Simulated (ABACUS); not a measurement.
# Nb (Im-3m) in ABACUS: a series of runs, part 2 of 2

ABACUS 3.10.1. The steps go on from the part before.

## 5. Single point, TASK

Input file run_abacus.py:

```python
"""ABACUS run from a structure file: ASE reads it, the script writes STRU, KPT and INPUT."""
import re
import subprocess
from ase.io import read
from ase.units import Bohr

atoms = read("POSCAR")
atoms = atoms[(-atoms.numbers).argsort(kind="stable")]  # ABACUS lists atoms element by element
pseudo = {'Nb': 'Nb_ONCV_PBE-1.2.upf'}
orbital = {}
magmoms = None
kmesh = [7, 7, 7]
params = {
    'suffix': 'Nb',
    'calculation': 'scf',
    'basis_type': 'pw',
    'pseudo_dir': './',
    'symmetry': 1,
    'dft_functional': 'MGGA_X_TASK+LDA_C_PW',
    'ecutwfc': 95,
    'pseudo_rcut': 10,
    'nspin': 1,
    'nbands': 17,
    'ks_solver': 'dav',
    'smearing_method': 'fd',
    'smearing_sigma': 0.00367493,
    'scf_thr': 1e-08,
    'scf_nmax': 100,
    'mixing_type': 'broyden',
    'mixing_beta': 0.7,
    'cal_force': 1,
    'cal_stress': 1,
    'mixing_tau': 1,
    'out_chg': 1,
    'kpar': 4,
}

symbols = atoms.get_chemical_symbols()
elements = list(dict.fromkeys(symbols))
lines = ["ATOMIC_SPECIES"] + [f"{e} {atoms.get_masses()[symbols.index(e)]:.4f} {pseudo[e]}" for e in elements]
if orbital:
    lines += ["", "NUMERICAL_ORBITAL"] + [orbital[e] for e in elements]
lines += ["", "LATTICE_CONSTANT", f"{1 / Bohr:.10f}", "", "LATTICE_VECTORS"]
lines += [" ".join(f"{x:.10f}" for x in v) for v in atoms.cell]
lines += ["", "ATOMIC_POSITIONS", "Direct"]
for e in elements:
    lines += ["", e, "0.0", str(symbols.count(e))]
    for i, p in enumerate(atoms.get_scaled_positions(wrap=False)):
        if symbols[i] == e:
            mag = "" if magmoms is None else " mag " + " ".join(str(x) for x in (magmoms[i] if isinstance(magmoms[i], list) else [magmoms[i]]))
            lines.append(" ".join(f"{x:.10f}" for x in p) + " 1 1 1" + mag)
open("STRU", "w").write("\n".join(lines) + "\n")
open("KPT", "w").write("K_POINTS\n0\nGamma\n%d %d %d 0 0 0\n" % tuple(kmesh))
open("INPUT", "w").write("INPUT_PARAMETERS\n" + "".join(f"{k:<20s}{v}\n" for k, v in params.items()))

done = subprocess.run(['mpirun', '-np', '4', 'abacus'])
if done.returncode:
    raise SystemExit(done.returncode)
log = open("OUT.Nb/running_scf.log").read()
print("final energy (eV):", re.findall(r"FINAL_ETOT_IS (\S+)", log))
```

Input file POSCAR:

```
Nb
1.0
   -1.6639500000      1.6639500000      1.6639500000
    1.6639500000     -1.6639500000      1.6639500000
    1.6639500000      1.6639500000     -1.6639500000
Nb
1
Direct
    0.0000000000      0.0000000000      0.0000000000
```

Potentials or basis: SG15 ONCV 1.2 PBE, plane waves.

Run with:

```
OMP_NUM_THREADS=1 python run_abacus.py > log
```

The run converged. Its results:

```
Free energy            : -1533.6952 eV
Pressure               : 235.6 GPa
Band gap on the k mesh : none (metal or under the smearing width)
```

Levels at points of the mesh, in eV from the Fermi level:
| k point | band 2 | band 3 | band 4 | band 5 | band 6 | band 7 | band 8 | band 9 | band 10 | band 11 |
| --- | --- | --- | --- | --- | --- | --- | --- | --- | --- | --- |
| (0.00, 0.00, 0.00) | -33.30 | -33.30 | -33.30 | -7.66 | 0.92 | 0.92 | 0.92 | 4.39 | 4.39 | 17.25 |

Caveat: the k mesh is coarse (spacing up to 0.38 Å⁻¹), so the values aren't converged; the pressure on the cell as given is tens of GPa; the potentials were made for another functional, which shifts forces and pressure.

## 6. Relaxation of cell and atoms, TASK

Changes to run_abacus.py since step 5:

```diff
@@ -3,2 +3,4 @@
 import subprocess
+import spglib
+from ase import Atoms
 from ase.io import read
@@ -6,3 +8,5 @@
 
-atoms = read("POSCAR")
+atoms = read("Nb.cif")
+cell, frac, numbers = spglib.standardize_cell((atoms.cell[:], atoms.get_scaled_positions(), atoms.numbers), to_primitive=True, symprec=1e-4)
+atoms = Atoms(numbers=numbers, cell=cell, scaled_positions=frac, pbc=True)  # the primitive cell
 atoms = atoms[(-atoms.numbers).argsort(kind="stable")]  # ABACUS lists atoms element by element
@@ -14,3 +18,3 @@
     'suffix': 'Nb',
-    'calculation': 'scf',
+    'calculation': 'cell-relax',
     'basis_type': 'pw',
@@ -22,3 +26,3 @@
     'nspin': 1,
-    'nbands': 17,
+    'nbands': 11,
     'ks_solver': 'dav',
@@ -33,3 +37,7 @@
     'mixing_tau': 1,
-    'out_chg': 1,
+    'relax_nmax': 60,
+    'force_thr_ev': 0.01,
+    'relax_method': 'cg',
+    'out_stru': 1,
+    'stress_thr': 0.2,
     'kpar': 4,
@@ -58,3 +66,3 @@
     raise SystemExit(done.returncode)
-log = open("OUT.Nb/running_scf.log").read()
+log = open("OUT.Nb/running_cell-relax.log").read()
 print("final energy (eV):", re.findall(r"FINAL_ETOT_IS (\S+)", log))
```

Input file Nb.cif:

```cif
data_Nb
_cell_length_a 3.32790000
_cell_length_b 3.32790000
_cell_length_c 3.32790000
_cell_angle_alpha 90.00000000
_cell_angle_beta 90.00000000
_cell_angle_gamma 90.00000000
_space_group_name_H-M_alt 'Im-3m'
_space_group_name_Hall '-I 4 2 3'
_space_group_IT_number 229
loop_
_space_group_symop_operation_xyz
'x,y,z'
'-x,-y,-z'
'-y,x,z'
'y,-x,-z'
'-x,-y,z'
'x,y,-z'
'y,-x,z'
'-y,x,-z'
'x,-y,-z'
'-x,y,z'
'-y,-x,-z'
'y,x,z'
'-x,y,-z'
'x,-y,z'
'y,x,-z'
'-y,-x,z'
'z,x,y'
'-z,-x,-y'
'z,-y,x'
'-z,y,-x'
'z,-x,-y'
'-z,x,y'
'z,y,-x'
'-z,-y,x'
'-z,x,-y'
'z,-x,y'
'-z,-y,-x'
'z,y,x'
'-z,-x,y'
'z,x,-y'
'-z,y,x'
'z,-y,-x'
'y,z,x'
'-y,-z,-x'
'x,z,-y'
'-x,-z,y'
'-y,z,-x'
'y,-z,x'
'-x,z,y'
'x,-z,-y'
'-y,-z,x'
'y,z,-x'
'-x,-z,-y'
'x,z,y'
'y,-z,-x'
'-y,z,x'
'x,-z,y'
'-x,z,-y'
'x+1/2,y+1/2,z+1/2'
'-x+1/2,-y+1/2,-z+1/2'
'-y+1/2,x+1/2,z+1/2'
'y+1/2,-x+1/2,-z+1/2'
'-x+1/2,-y+1/2,z+1/2'
'x+1/2,y+1/2,-z+1/2'
'y+1/2,-x+1/2,z+1/2'
'-y+1/2,x+1/2,-z+1/2'
'x+1/2,-y+1/2,-z+1/2'
'-x+1/2,y+1/2,z+1/2'
'-y+1/2,-x+1/2,-z+1/2'
'y+1/2,x+1/2,z+1/2'
'-x+1/2,y+1/2,-z+1/2'
'x+1/2,-y+1/2,z+1/2'
'y+1/2,x+1/2,-z+1/2'
'-y+1/2,-x+1/2,z+1/2'
'z+1/2,x+1/2,y+1/2'
'-z+1/2,-x+1/2,-y+1/2'
'z+1/2,-y+1/2,x+1/2'
'-z+1/2,y+1/2,-x+1/2'
'z+1/2,-x+1/2,-y+1/2'
'-z+1/2,x+1/2,y+1/2'
'z+1/2,y+1/2,-x+1/2'
'-z+1/2,-y+1/2,x+1/2'
'-z+1/2,x+1/2,-y+1/2'
'z+1/2,-x+1/2,y+1/2'
'-z+1/2,-y+1/2,-x+1/2'
'z+1/2,y+1/2,x+1/2'
'-z+1/2,-x+1/2,y+1/2'
'z+1/2,x+1/2,-y+1/2'
'-z+1/2,y+1/2,x+1/2'
'z+1/2,-y+1/2,-x+1/2'
'y+1/2,z+1/2,x+1/2'
'-y+1/2,-z+1/2,-x+1/2'
'x+1/2,z+1/2,-y+1/2'
'-x+1/2,-z+1/2,y+1/2'
'-y+1/2,z+1/2,-x+1/2'
'y+1/2,-z+1/2,x+1/2'
'-x+1/2,z+1/2,y+1/2'
'x+1/2,-z+1/2,-y+1/2'
'-y+1/2,-z+1/2,x+1/2'
'y+1/2,z+1/2,-x+1/2'
'-x+1/2,-z+1/2,-y+1/2'
'x+1/2,z+1/2,y+1/2'
'y+1/2,-z+1/2,-x+1/2'
'-y+1/2,z+1/2,x+1/2'
'x+1/2,-z+1/2,y+1/2'
'-x+1/2,z+1/2,-y+1/2'
loop_
_atom_site_label
_atom_site_type_symbol
_atom_site_symmetry_multiplicity
_atom_site_Wyckoff_symbol
_atom_site_fract_x
_atom_site_fract_y
_atom_site_fract_z
_atom_site_occupancy
Nb1 Nb 2 a 0.0000000000 0.0000000000 0.0000000000 1
```

Potentials or basis: SG15 ONCV 1.2 PBE, plane waves.

Run with:

```
OMP_NUM_THREADS=1 python run_abacus.py > log
```

running log:

```text
ABACUS v3.10.1

               Atomic-orbital Based Ab-initio Computation at UStc

 ------------------------------------------------------------------------------------

 READING GENERAL INFORMATION
                           global_out_dir = OUT.Nb/
                           global_in_card = INPUT
                               pseudo_dir = ./
                              orbital_dir =
                                    DSIZE = 4
                                    GSIZE = 1

 READING UNITCELL INFORMATION
                                    ntype = 1
                  lattice constant (Bohr) = 1.88973
              lattice constant (Angstrom) = 1

 READING ATOM TYPE 1
                               atom label = Nb
                      L=0, number of zeta = 1
                      L=1, number of zeta = 1
                      L=2, number of zeta = 1
             number of atom for this type = 1

                        TOTAL ATOM NUMBER = 1
DIRECT COORDINATES
    atom                   x                   y                   z     mag                  vx                  vy                  vz
taud_Nb1            0.0000000000        0.0000000000        0.0000000000  0.0000        0.0000000000        0.0000000000        0.0000000000

                          Volume (Bohr^3) = 124.359
                             Volume (A^3) = 18.4281

 Lattice vectors: (Cartesian coordinate: in unit of a_0)
             -1.66395            +1.66395            +1.66395
             +1.66395            -1.66395            +1.66395
             +1.66395            +1.66395            -1.66395
 Reciprocal vectors: (Cartesian coordinate: in unit of 2 pi/a_0)
                   +0            +0.30049            +0.30049
             +0.30049                  +0            +0.30049
             +0.30049            +0.30049                  +0
 The esolver type has been set to : ksdft_pw

                PAO radial cut off (Bohr) = 10

 Read in pseudopotential file is Nb_ONCV_PBE-1.2.upf
                     pseudopotential type = NC
          exchange-correlation functional = PBE
                 nonlocal core correction = 0
                        valence electrons = 13
                                     lmax = 2
                           number of zeta = 0
                     number of projectors = 6
                           L of projector = 0
                           L of projector = 0
                           L of projector = 1
                           L of projector = 1
                           L of projector = 2
                           L of projector = 2
 XC functional updated to : MGGA_X_TASK+LDA_C_PW
          exchange-correlation functional = MGGA_X_TASK+LDA_C_PW
     initial pseudo atomic orbital number = 0

 SETUP THE ELECTRONS NUMBER
            electron number of element Nb = 13
[... 79 lines left out ...]
(for k-lattice: )
                             BRAVAIS TYPE = 3
                     BRAVAIS LATTICE NAME = 03. Cubic F (face-centered)
                                    ibrav = 3
                       right hand lattice = 1
                        ROTATION MATRICES = 48
                               nkstot_ibz = 20
K-POINTS REDUCTION ACCORDING TO SYMMETRY
     IBZ    DIRECT_X    DIRECT_Y    DIRECT_Z  WEIGHT  ibz2bz
       1  0.00000000  0.00000000  0.00000000  0.0029       0
       2 -0.14285714  0.14285714  0.00000000  0.0350       1
       3 -0.28571429  0.28571429  0.00000000  0.0350       2
       4 -0.42857143  0.42857143  0.00000000  0.0350       3
       5 -0.14285714 -0.14285714  0.28571429  0.0700       8
       6 -0.14285714 -0.28571429  0.42857143  0.1399       9
[... 12 lines left out ...]
      19  0.42857143  0.42857143  0.42857143  0.0233     130
      20 -0.42857143  0.42857143  0.42857143  0.0175     172

                               nkstot now = 20
[... K-POINTS DIRECT COORDINATES: 20 rows ...]

           k-point number in this process = 5
       minimum distributed K point number = 5
[... stars of the k points ...]

[... K-POINTS CARTESIAN COORDINATES: 5 rows ...]

[... K-POINTS DIRECT COORDINATES: 5 rows ...]

 SETUP PLANE WAVES FOR WAVE FUNCTIONS
     energy cutoff for wavefunc (unit:Ry) = 95
              fft grid for wave functions = [ 36, 36, 36 ]
                    number of plane waves = 2315
                         number of sticks = 233

 PARALLEL PW FOR WAVE FUNCTIONS
     PROC   COLUMNS(POT)             PW
        1            233           2315
 --------------- sum -------------------
        1            233           2315

 SETUP NONLOCAL PSEUDOPOTENTIALS IN PLANE WAVE BASIS
 Nb non-local projectors:
 projector 1 L=0
 projector 2 L=0
 projector 3 L=1
 projector 4 L=1
 projector 5 L=2
 projector 6 L=2
      TOTAL NUMBER OF NONLOCAL PROJECTORS = 18

 Init Non-Local PseudoPotential table :
 Init Non-Local-Pseudopotential done.

                                     npwx = 1961

 -------------------------------------------
 STEP OF RELAXATION : 1
 -------------------------------------------
                                 init_chg = atomic

 PW ALGORITHM --------------- ION=   1  ELEC=   1--------------------------------
 Notice: Threshold on eigenvalues was too large.
 hsover_error=0.13 > DRHO=0.0643322
 Origin diag ethr = 0.01
 New diag ethr = 0.000494863
[... 372 lines left out ...]
 Largest gradient in stress is 88.579299 kbar.
 Threshold is 0.200000 kbar.

 Relaxation is not converged yet!
Too many Brent steps, let's do next CG step
DIRECT COORDINATES
    atom                   x                   y                   z     mag                  vx                  vy                  vz
taud_Nb1            0.0000000000        0.0000000000        0.0000000000  0.0000        0.0000000000        0.0000000000        0.0000000000

                          Volume (Bohr^3) = 910.141136
                             Volume (A^3) = 134.868840
[... 673 lines left out ...]
 Largest gradient in stress is 49.775752 kbar.
 Threshold is 0.200000 kbar.

 Relaxation is not converged yet!
Too many Brent steps, let's do next CG step
DIRECT COORDINATES
    atom                   x                   y                   z     mag                  vx                  vy                  vz
taud_Nb1            0.0000000000        0.0000000000        0.0000000000  0.0000        0.0000000000        0.0000000000        0.0000000000

                          Volume (Bohr^3) = 483.496358
                             Volume (A^3) = 71.646683
[... 319 lines left out ...]
 Largest gradient in stress is 0.015328 kbar.
 Threshold is 0.200000 kbar.

 Relaxation is converged!

 --------------------------------------------
 !FINAL_ETOT_IS -1525.5292626039995412 eV
 --------------------------------------------
```

Results:

```
Free energy                            : -1525.5293 eV
Relaxed volume                         : 82.24 Å³/atom
Relaxed cell                           : a = 4.745 Å, b = 4.745 Å, c = 4.745 Å, α = 109.47°, β = 109.47°, γ = 109.47°
Space group after relaxing (to 0.05 Å) : Im-3m (No. 229)
Energy gained by relaxing              : -8166.0 meV/atom
Ionic steps                            : 15
Pressure after relaxing                : 0.0 GPa
Band gap on the k mesh                 : none (metal or under the smearing width)
```

The path:
```
step  energy change (eV)  largest force (eV/Å)  pressure (GPa)  volume (Å³)
   1              0.0000                0.0000          235.63        18.43
   2             25.0618                0.0000           -7.92       240.72
   3             14.1947                0.0000           -8.85       134.87
   4             14.1949                0.0000           -8.86       134.87
   5             14.1947                0.0000           -8.85       134.87
   6              2.5979                0.0000           41.96        37.06
   7              8.8004                0.0000            1.33        82.25
   8              8.6797                0.0000           -3.11        82.25
   9             14.1713                0.0000          -12.37       134.87
  10              7.1920                0.0000            6.97        68.95
  11              6.9702                0.0000            4.98        71.65
  12              6.9703                0.0000            4.98        71.65
  13              6.9703                0.0000            4.98        71.65
  14              8.0426                0.0000            0.43        81.16
  15              8.1660                0.0000            0.00        82.24
```

Final structure:
```
Nb
1.0
    -2.73952    2.73952    2.73952
     2.73952   -2.73952    2.73952
     2.73952    2.73952   -2.73952
Nb
1
Direct
  0.00000 0.00000 0.00000
```

Levels at points of the mesh, in eV from the Fermi level:
| k point | band 5 | band 6 | band 7 | band 8 | band 9 | band 10 |
| --- | --- | --- | --- | --- | --- | --- |
| (0.00, 0.00, 0.00) | -3.31 | -0.25 | -0.25 | -0.25 | 2.25 | 2.25 |

Caveat: the k mesh is coarse (spacing up to 0.38 Å⁻¹), so the values aren't converged; the volume moved by over 15 %; the potentials were made for another functional, which shifts forces and pressure; the volume moved by +346 % from the deposited cell, more than functionals usually miss. Zero-point motion and thermal expansion aren't in these numbers.

## 7. Summary

```tsv
task	level	potentials or basis	cell	k mesh	cutoff (eV)	SCF threshold on the density	eigensolver	optimiser	force threshold	max steps	mesh quality	gap on the mesh (eV)	pressure (GPa)	relaxed volume (Å³/atom)
single point	PBEsol	PseudoDojo NC SR 0.4.1 PBE standard, plane waves	as given	9 × 9 × 9	1116	1e-08	dav	-	-	-	not flagged	none	-8.6	-
relaxation of cell and atoms	PBEsol	PseudoDojo NC SR 0.4.1 PBE standard, plane waves	relaxed	9 × 9 × 9	1116	1e-08	dav	ASE BFGS	0.03 eV/Å	60	not flagged	none	0.1	17.49
single point	BLYP	PseudoDojo NC SR 0.5 PBE standard, DZP LCAO (the cutoffs set its grid)	as given	10 × 10 × 10	1361	1e-07	genelpa	-	-	-	not flagged	none	4.0	-
single point	TASK	SG15 ONCV 1.2 PBE, plane waves	as given	7 × 7 × 7	1293	1e-08	dav	-	-	-	coarse	none	235.6	-
relaxation of cell and atoms	TASK	SG15 ONCV 1.2 PBE, plane waves	relaxed	7 × 7 × 7	1293	1e-08	dav	cg	0.01 eV/Å	-	coarse	none	0.0	82.24
```

Alike in all rows: no spin polarisation; smearing fermi-dirac 0.05 eV.

Caveats: some runs use coarse meshes; the potentials were made for another functional, which shifts forces and pressure; the atomic orbitals were generated for these runs and aren't a published set (some runs); the basis of atomic orbitals isn't converged, which shifts pressures, moduli and gaps (some runs); the pressure on the cell as given is tens of GPa (some runs); the volume moved by over 15 % (some runs); the volume moved by +346 % from the deposited cell, more than functionals usually miss (some runs).

Absolute energies hang on the potentials; compare differences alone.
